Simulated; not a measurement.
**HgF$_{2}$ (Fm-3m), two-dimensional strain map**

The calculation used DFT LDA, scalar-relativistic, plane waves, PAW. The runs took a 420 eV cutoff, a Γ-centred 8×8×8 mesh and Gaussian smearing (0.05 eV). Spin–orbit coupling is left out, which can shift energies with elements as heavy as these. No spin polarisation. Energies are free energies at this smearing, counted from the undisturbed cell; pressure is positive in compression.

The starting cell (as given, not relaxed at this level; it stands at -5.0 GPa, and it needn't be the usual structure):

```
Hg F
1.0
     0.00000    2.77000    2.77000
     2.77000    0.00000    2.77000
     2.77000    2.77000    0.00000
Hg F
1 2
Direct
  0.00000 0.00000 0.00000
  0.25000 0.25000 0.25000
  0.75000 0.75000 0.75000
```

The cell is strained by p along both x and y and by q along z, fractional coordinates fixed. Points are written (p, q).

p was sampled at -0.080, -0.040, 0.000, 0.040, 0.080 and q at -0.080, -0.040, 0.000, 0.040, 0.080.

**Question.** Where on the computed points is the energy highest, and how high?

**Answer.** At (0.080, 0.080): 284.3 meV/atom.

**Question.** Away from (0, 0), which computed point is lowest?

**Answer.** (0.000, -0.040): -6.7 meV/atom.

The map, in meV/atom:

```csv
p \ q,-0.080,-0.040,0.000,0.040,0.080
-0.080,242.5,143.6,82.1,53.3,52.6
-0.040,71.0,19.9,-1.1,3.7,30.6
0.000,11.5,-6.7,0.0,27.7,72.8
0.040,34.9,38.6,63.4,105.5,162.0
0.080,118.0,135.4,171.3,221.9,284.3
```

Cost: 25 of the runs behind this (LDA single point; inputs of 3 atoms) needed 1.4 to 3.4 s of wall time each (median 2.8 s), on one thread of Arm Neoverse V1 (where recorded). Launch command of the longest: `dft run input.yaml --threads 1 --pin off --max-ram 1228MiB --backend cpu --events-out ev --progress --plain --runs-dir out`. Some hosts were shared, so the times are rough. The program was a development build.
